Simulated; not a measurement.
The geometry is COD entry 9015110, unchecked; take it as a test cell. It is an old determination, and later ones may differ.

Input and log of a run on Fe3Si: DFT, PBE, all-electron PAW with datasets made for the crystal, scalar-relativistic.

```yaml
crystal:
  lattice:
    - [0.0, 2.8275, 2.8275]
    - [2.8275, 0.0, 2.8275]
    - [2.8275, 2.8275, 0.0]
  atoms:
    - { symbol: Fe, position: [0.5, 0.5, 0.5], spin: 3.0 }
    - { symbol: Fe, position: [0.25, 0.25, 0.25], spin: 3.0 }
    - { symbol: Fe, position: [0.75, 0.75, 0.75], spin: 3.0 }
    - { symbol: Si, position: [0.0, 0.0, 0.0] }
magnetization:
  spin_polarized: true
kpoints:
  mp_grid: { grid: [11, 11, 11] }
  band_path:
    path:
      - [0.0, 0.0, 0.0]
      - [0.5, 0.0, 0.5]
      - [0.625, 0.25, 0.625]
      - [0.375, 0.375, 0.75]
      - [0.0, 0.0, 0.0]
      - [0.5, 0.5, 0.5]
      - [0.5, 0.25, 0.75]
      - [0.5, 0.0, 0.5]
    npoints: 8
scf:
  occupations: { method: fermi_dirac, width: 0.08 }
hamiltonian:
  xc: pbe
  pseudopotentials: { kind: all_electron, datasets: crystal }
output:
  forces: true
  stress: true
  eigenvalues: true
  efg: { contact_densities: true }
```

The log:

```
hamiltonian.pseudopotentials.datasets: crystal makes datasets for this crystal and solves the spheres of its atoms anew in each pass: cutoff 320.0 eV, the density's 1280.0 eV; for an error of 0.50 meV an atom under PBE, 2.0 meV for the cell; an energy difference from a run of another recipe may be off by several times the error for the cell, under r2SCAN by more, where some 0.1 meV an atom stays at smaller errors; Si in spheres of 1.222 Å, 4 of its electrons in bands; Fe in spheres of 1.222 Å, 16 of its electrons in bands
Engine: dft
Pseudopotentials: kind: all_electron
Pseudopotential: Fe, paw, valence charge 16, recommended cutoff 320 eV (normal), Koelling and Harmon's equation, gaussian nucleus
Pseudopotential: Si, paw, valence charge 4, recommended cutoff 320 eV (normal), Koelling and Harmon's equation, gaussian nucleus
Functional definition: PBE
  parameter kappa = 0.804
  parameter beta = 0.06672455060314922
  exchange = pbe_x(kappa = kappa, mu = beta*pi^2/3)
  correlation = pbe_c(beta = beta)
a search for the magnetic state begins, with frozen cores and fixed partial waves. It gives no result and prints no iterations
the search for the magnetic state of this step took 13 SCF iterations with frozen cores. It stayed in its first state, in which the spheres begin
Crystal: 4 atoms, lattice volume = 45.210 Å³
Basis set: ecut = 320 eV, 609 PW (Γ), exchange–correlation on 48×48×48 points (8 copies of the dense FFT grid, shifted against one another)
Bands: 37, of which v1, the nominal top of the filled ones, is band 26 counted from 1 (25 counted from 0)
Symmetry: 48 space group operations
Space group: Fm-3m (ITA 225), of the structure as read, at distance tolerance 3.6e-5 Å
Magnetic group: BNS 225.116 (UNI 1618), of the structure as read, at distance tolerance 3.6e-5 Å
k-points: 56 of 1331
Non-local potential: Fe, projectors of the file, l = 0: 2, l = 1: 2, l = 2: 2
Non-local potential: Si, projectors of the file, l = 0: 1, l = 1: 1
PAW form: soft (Blöchl's): semilocal exchange-correlation on the pseudo side does not see the compensation charge
PAW one-centre angular grid: Fe, 590 points (default); XC on its mesh's 1897 points in the sphere
PAW one-centre angular grid: Si, 110 points (default); XC on its mesh's 1961 points in the sphere
Initial density: read from a saved state, or passed on in memory by an earlier SCF of this step, an earlier step, the calling program or the single point that the run made first
Starting moments: Σ|m| = 9 μB on 3 of 4 sites; this step starts from the density that it was given
Initial wavefunctions: pseudopotential atomic-orbital guess
Functional: x = pbe(κ = 0.804, μ = 0.2195149727645171), c = pbe(β = 0.06672455060314922)
iter 1 solved again at ethr=1.17e-4 eV; its pass at ethr=1.00e-1 eV (dr2=6.07e-2 eV) is discarded
SCF iter   1: F=—  HF=-111795.941912 eV  |F-HF|=—  |Δ(HF+E_count)|=         —  Δρ=1.38e-2 (↑1.38e-2 ↓8.55e-3)  dr2=5.39e-2  dr2_m=5.00e-3  M=5.117 μB ∫|m|=5.572 μB  β_m=0.30  ethr=1.17e-4  ⟨swp⟩=4.2  Hψ=24867  notcnv=0
preconditioner: auto → Kerker (q_TF=auto, 2.793 Å⁻¹)  [metal: Δε(μ)=0.016 eV  Ē_g=8.000 eV  σ=0.080 eV  W_gap=0.05  n_scr=14 (ndim 8)  ℏωp=29.2 eV  f_vac=0.003  D(μ)=2.98/eV (n_scr^D=26)]
spin=Collinear: Kerker preconditioning applied to the charge; magnetization (m = ρ↑ − ρ↓) channel mixes plain (no charge-response kernel on spin).
SCF iter   2: F=—  HF=-111795.888652 eV  |F-HF|=—  |Δ(HF+E_count)|=   5.33e-2  Δρ=1.63e-2 (↑1.63e-2 ↓1.02e-2)  dr2=1.58e-1  dr2_m=4.76e-3  M=5.091 μB ∫|m|=5.538 μB  β_m=0.44  ethr=1.04e-4  ⟨swp⟩=3.0  Hψ=11116  notcnv=0
SCF iter   3: F=—  HF=-111795.871131 eV  |F-HF|=—  |Δ(HF+E_count)|=   1.75e-2  Δρ=9.27e-3 (↑9.27e-3 ↓6.10e-3)  dr2=5.39e-2  dr2_m=1.49e-3  M=5.087 μB ∫|m|=5.539 μB  β_m=0.72  ethr=1.04e-4  ⟨swp⟩=2.2  Hψ=7255  notcnv=0  defer=8
SCF iter   4: F=—  HF=-111795.875344 eV  |F-HF|=—  |Δ(HF+E_count)|=   4.21e-3  Δρ=1.67e-2 (↑8.03e-3 ↓1.67e-2)  dr2=3.24e-1  dr2_m=9.57e-3  M=5.135 μB ∫|m|=5.568 μB  β_m=0.44  ethr=1.04e-4  ⟨swp⟩=3.0  Hψ=8992  notcnv=0  recentre
iter 5 solved again at ethr=2.22e-6 eV; its pass at ethr=1.04e-4 eV (dr2=1.15e-3 eV) is discarded
SCF iter   5: F=—  HF=-111795.851979 eV  |F-HF|=—  |Δ(HF+E_count)|=   2.34e-2  Δρ=1.11e-3 (↑1.11e-3 ↓8.87e-4)  dr2=1.25e-3  dr2_m=2.23e-5  M=5.088 μB ∫|m|=5.542 μB  β_m=0.44  ethr=2.22e-6  ⟨swp⟩=2.5  Hψ=17133  notcnv=0
SCF iter   6: F=—  HF=-111795.855752 eV  |F-HF|=—  |Δ(HF+E_count)|=   3.77e-3  Δρ=8.36e-4 (↑8.36e-4 ↓6.84e-4)  dr2=6.79e-4  dr2_m=1.36e-5  M=5.089 μB ∫|m|=5.543 μB  β_m=0.72  ethr=2.22e-6  ⟨swp⟩=2.0  Hψ=7139  notcnv=0  defer=1
SCF iter   7: F=—  HF=-111795.857645 eV  |F-HF|=—  |Δ(HF+E_count)|=   1.89e-3  Δρ=6.92e-4 (↑4.40e-4 ↓6.92e-4)  dr2=5.11e-4  dr2_m=2.63e-5  M=5.092 μB ∫|m|=5.546 μB  β_m=0.72  ethr=1.31e-6  ⟨swp⟩=3.0  Hψ=7790  notcnv=0
SCF iter   8: F=—  HF=-111795.857575 eV  |F-HF|=—  |Δ(HF+E_count)|=   6.94e-5  Δρ=3.26e-4 (↑1.52e-4 ↓3.26e-4)  dr2=9.16e-5  dr2_m=7.03e-6  M=5.091 μB ∫|m|=5.546 μB  β_m=0.86  ethr=9.83e-7  ⟨swp⟩=2.0  Hψ=8639  notcnv=0
SCF iter   9: F=—  HF=-111795.857566 eV  |F-HF|=—  |Δ(HF+E_count)|=   8.95e-6  Δρ=9.87e-5 (↑5.74e-5 ↓9.87e-5)  dr2=9.72e-6  dr2_m=6.16e-7  M=5.091 μB ∫|m|=5.545 μB  β_m=0.93  ethr=1.76e-7  ⟨swp⟩=2.6  Hψ=7226  notcnv=0
SCF iter  10: F=—  HF=-111795.857565 eV  |F-HF|=—  |Δ(HF+E_count)|=   1.24e-6  Δρ=2.40e-5 (↑2.40e-5 ↓1.41e-5)  dr2=6.21e-7  dr2_m=1.49e-8  M=5.091 μB ∫|m|=5.546 μB  β_m=0.96  ethr=1.87e-8  ⟨swp⟩=3.0  Hψ=7555  notcnv=0
SCF iter  11: F=—  HF=-111795.857565 eV  |F-HF|=—  |Δ(HF+E_count)|=   3.08e-8  Δρ=2.65e-5 (↑1.06e-5 ↓2.65e-5)  dr2=5.71e-7  dr2_m=6.17e-8  M=5.091 μB ∫|m|=5.546 μB  β_m=0.96  ethr=1.19e-9  ⟨swp⟩=2.9  Hψ=7584  notcnv=0
SCF iter  12: F=—  HF=-111795.857565 eV  |F-HF|=—  |Δ(HF+E_count)|=   6.92e-8  Δρ=3.36e-5 (↑1.52e-5 ↓3.36e-5)  dr2=1.25e-6  dr2_m=4.85e-8  M=5.091 μB ∫|m|=5.546 μB  β_m=0.94  ethr=1.10e-9  ⟨swp⟩=2.0  Hψ=7139  notcnv=0  defer=1
SCF iter  13: F=—  HF=-111795.857565 eV  |F-HF|=—  |Δ(HF+E_count)|=   4.28e-9  Δρ=2.90e-5 (↑1.56e-5 ↓2.90e-5)  dr2=1.04e-6  dr2_m=2.54e-8  M=5.091 μB ∫|m|=5.546 μB  β_m=0.64  ethr=1.10e-9  ⟨swp⟩=3.0  Hψ=7670  notcnv=0
SCF iter  14: F=—  HF=-111795.857565 eV  |F-HF|=—  |Δ(HF+E_count)|=   5.66e-8  Δρ=1.79e-5 (↑9.93e-6 ↓1.79e-5)  dr2=4.16e-7  dr2_m=7.03e-9  M=5.091 μB ∫|m|=5.546 μB  β_m=0.56  ethr=1.10e-9  ⟨swp⟩=2.0  Hψ=7138  notcnv=0  defer=1
SCF iter  15: F=-111795.857565 eV  HF=-111795.857565 eV  |F-HF|=7.09e-8  |Δ(HF+E_count)|=   2.56e-8  Δρ=7.36e-6 (↑3.85e-6 ↓7.36e-6)  dr2=6.84e-8  dr2_m=1.39e-9  M=5.091 μB ∫|m|=5.546 μB  ethr=8.00e-10  ⟨swp⟩=2.0  Hψ=7138  notcnv=0  defer=1
SCF 1 converged in 15 iterations: F = -111795.857563 eV  dr2 = 6.84e-8
  Residual-converged pass: ⟨swp⟩=2.7  Hψ=5910  notcnv=0  max |occ|·‖R‖ = 6.6e-6 eV (tolerance 6.7e-6 eV)  dr2=6.83e-8  dr2_m=1.38e-9  dr2_onsite=2.86e-8  max |Δocc| = 3.4e-11
  greatest PAW one-centre occupation: 1.011 electrons in one spin orbital (limit 2), on the Fe atom at site 0 (counted from 0), in its partial waves of l = 1
NSCF: frozen V_eff on 57 k-points
SCF converged after 15 iterations
Magnetization: 5.0912 μB (28.5456 up, 23.4544 down)
Absolute magnetization: 5.5463 μB (∫|ρ↑−ρ↓|)
Spin contamination: -0.0891 ħ² per cell (⟨S²⟩ above its minimum at these occupations)
Per-site moments (μB) at R_I (Å): [(2.5395807317426176, 1.0100833170452064), (1.3643393538333888, 1.0100833170452064), (1.3643393538333886, 1.0100833170452064), (-0.06460242842244808, 1.0100833170452064)]
Free energy (F): -111795.857563 eV
Harris-Foulkes:  -111795.857564 eV  (|F-HF|=7.09e-8)
Internal energy: -111795.791653 eV  (E = F + TS)
E sigma→0 (E₀):  -111795.824608 eV
Entropy (-TS):   -0.065910 eV (-16.478 meV/atom)
Past the cutoff: the bands carry plane waves up to 1.75 times it, of which those up to 1.5 times it add -0.000650 eV an atom, each by itself; the spheres take 0.000227 eV an atom off the energy for waves past 1.75 times it
By the cutoff:   a pressure is off by up to 0.008 GPa (1.2 times the spheres' own share and the shells' term, over an atom's volume, and 0.004 GPa: a bound that held against runs at twice the plane waves)
Past the cutoffs: a stress includes 0.0008 GPa for waves and charges beyond them, in addition to the slope of what the spheres take
In the spheres:  the bands' charges fall short by 1.3e-6 e at most (sound up to 1e-3)
Fermi energy:    18.273061 eV
--- Per-component energies (eV) ---
  The terms above E_closure are by the made datasets' own strengths, without shells solved beside the bands.
--- Forces (eV/Å), atoms counted from 1 ---
  atom   1  Fe     0.00000000    -0.00000000     0.00000000
  atom   2  Fe     0.00000000     0.00000000     0.00000000
  atom   3  Fe     0.00000000     0.00000000     0.00000000
  atom   4  Si    -0.00000000     0.00000000     0.00000000
  max |Σ_I F_I| component: 1.62e-17 eV/Å
--- Stress (GPa, compression-positive) ---
       -5.835391      -0.000000       0.000000
       -0.000000      -5.835391      -0.000000
        0.000000      -0.000000      -5.835391
  P = ⅓ Tr σ = -5.8354 GPa (-58.354 kbar)
--- PAW observables at the nuclei: V_zz in 10²¹ V/m², potentials from the cell's mean, atoms counted from 1 ---
  atom   1  Fe V_zz =    +0.000000   η = 0.0000   by run symmetry: forbidden
            electrostatic potential = -3212.174026 V   contact ρ = 100638.975956 e/Å³   contact ρ_s (e/Å³): all electrons -3.381699, valence +4.816974
  atom   2  Fe V_zz =    +0.000000   η = 0.0000   by run symmetry: forbidden
            electrostatic potential = -3212.541230 V   contact ρ = 100634.254813 e/Å³   contact ρ_s (e/Å³): all electrons -2.549510, valence +1.891467
  atom   3  Fe V_zz =    +0.000000   η = 0.0000   by run symmetry: forbidden
            electrostatic potential = -3212.541230 V   contact ρ = 100634.254813 e/Å³   contact ρ_s (e/Å³): all electrons -2.549510, valence +1.891467
  atom   4  Si V_zz =    +0.000000   η = 0.0000   by run symmetry: forbidden
            electrostatic potential = -1368.326813 V   contact ρ = 12817.182539 e/Å³   contact ρ_s (e/Å³): all electrons +0.280999, valence +0.257197
--- Band table (eV; the first three rows and the last of 112) ---
  k-point 0 ↑: bands = ["-70.3456", "-69.1521", "-69.1372", "-36.4054", "-36.4054", "-36.4054", "-35.2556", "-35.2556", "-35.2556", "-35.1889", "-35.1889", "-35.1889", "6.8429", "13.7660", "13.7660", "14.0264", "14.0264", "14.0264", "15.0885", "15.0885", "15.0885", "16.9947", "16.9947", "17.5877", "17.5877", "17.5877", "17.9416", "17.9416", "21.7206", "22.3549", "22.3549", "22.3549", "23.6071"]
  k-point 1 ↑: bands = ["-70.3455", "-69.1519", "-69.1376", "-36.4058", "-36.4058", "-36.4054", "-35.2542", "-35.2542", "-35.2532", "-35.1917", "-35.1901", "-35.1901", "6.9558", "13.6528", "13.6528", "13.9031", "14.2218", "14.2218", "15.0606", "15.0810", "15.0810", "16.9817", "16.9817", "17.4569", "17.4990", "17.4990", "17.9487", "17.9487", "21.3433", "22.2408", "22.2408", "22.3720", "23.6486"]
  k-point 2 ↑: bands = ["-70.3452", "-69.1512", "-69.1386", "-36.4068", "-36.4068", "-36.4054", "-35.2500", "-35.2500", "-35.2468", "-35.1990", "-35.1934", "-35.1934", "7.2866", "13.5406", "13.5406", "13.5443", "14.5565", "14.5565", "14.9489", "15.0744", "15.0744", "16.9388", "16.9388", "17.1966", "17.3028", "17.3028", "17.9213", "17.9213", "20.4687", "22.0389", "22.0389", "22.1307", "23.7414"]
  k-point 55 ↓: bands = ["-67.5378", "-67.5373", "-67.3467", "-33.7903", "-33.7327", "-33.7087", "-33.7020", "-33.6248", "-33.6220", "-33.4239", "-33.4137", "-33.3884", "9.7257", "12.8077", "12.9601", "14.1112", "15.5164", "16.4799", "16.5145", "16.7413", "17.3000", "17.3483", "17.5484", "18.1224", "19.0851", "19.1772", "19.2519", "19.3941", "19.8479", "19.9767", "20.0048", "24.4558", "25.8306"]
```

The magnetic state is the one reached from the start moments; no search over orders was made, so it needn't be the ground state.

The run behind this (4 atoms in its input) took 2 min on one thread (processor not recorded). The program was a development build.
